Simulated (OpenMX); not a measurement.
## VO2 under changes of volume

One of the cells (12.336 Å³/atom); the others are scaled copies at fixed shape and fractional positions:

```
V O
1.0
     2.51207   -1.53360    0.00000
     2.51207    1.53360    0.00000
    -1.55291    0.00000    4.80323
V O
1 2
Cartesian
  0.0000 0.0000 0.0000
  0.0740 0.0000 3.8374
  3.3972 0.0000 0.9658
```

The cell comes from a database or a generator and needn't be the stable form of this composition.

```yaml
Program: OpenMX 3.8.5
Functional: LDA
Potentials_or_basis: OpenMX 2013 LDA set, V6.0-s3p2d2, O6.0-s2p2d1, fixed grid of 32 × 32 × 56 points
k_mesh: 11 × 11 × 7
Occupations: fermi-dirac, width 0.05 eV
Spin: collinear spin, ferromagnetic start
Starting_moments: "[2.0, 0.0, 0.0] μB"
```

| volume (Å³/atom) | energy over the lowest point (meV/atom) | largest force (eV/Å) |
| --- | --- | --- |
| 11.596 | 0.00 | 0.649 |
| 11.843 | 13.18 | 0.521 |
| 12.090 | 31.95 | 0.573 |
| 12.336 | 55.69 | 0.739 |
| 12.583 | 83.81 | 0.947 |
| 12.830 | 115.83 | 1.155 |
| 13.077 | ? | ? |

Q: What does the run at 13.077 Å³/atom give?

A: Energy over the lowest point 151.32 meV/atom; largest force 1.355 eV/Å.

Worked out: A Birch-Murnaghan fit of order 3 (a polynomial in V^(-2/3)) to the other rows has no minimum within the range. It gives 151.22 meV/atom at 13.077 Å³/atom, against the run's 151.32.

Energies are extrapolated to zero smearing.

Caveats: the basis of atomic orbitals isn't converged, which shifts pressures, moduli and gaps; forces of over 1 eV/Å show positions far from the minimum, so gaps and moduli don't describe the material at rest (some runs).

Time and hardware: 7 timed runs behind this (LDA single point; inputs of 3 atoms) took 3.7 to 4.2 min of wall time each (median 4 min), on one thread of Arm Neoverse V1. Launch command: `openmx VO2.dat -nt 1 > VO2.std`. The hosts were shared with other jobs.
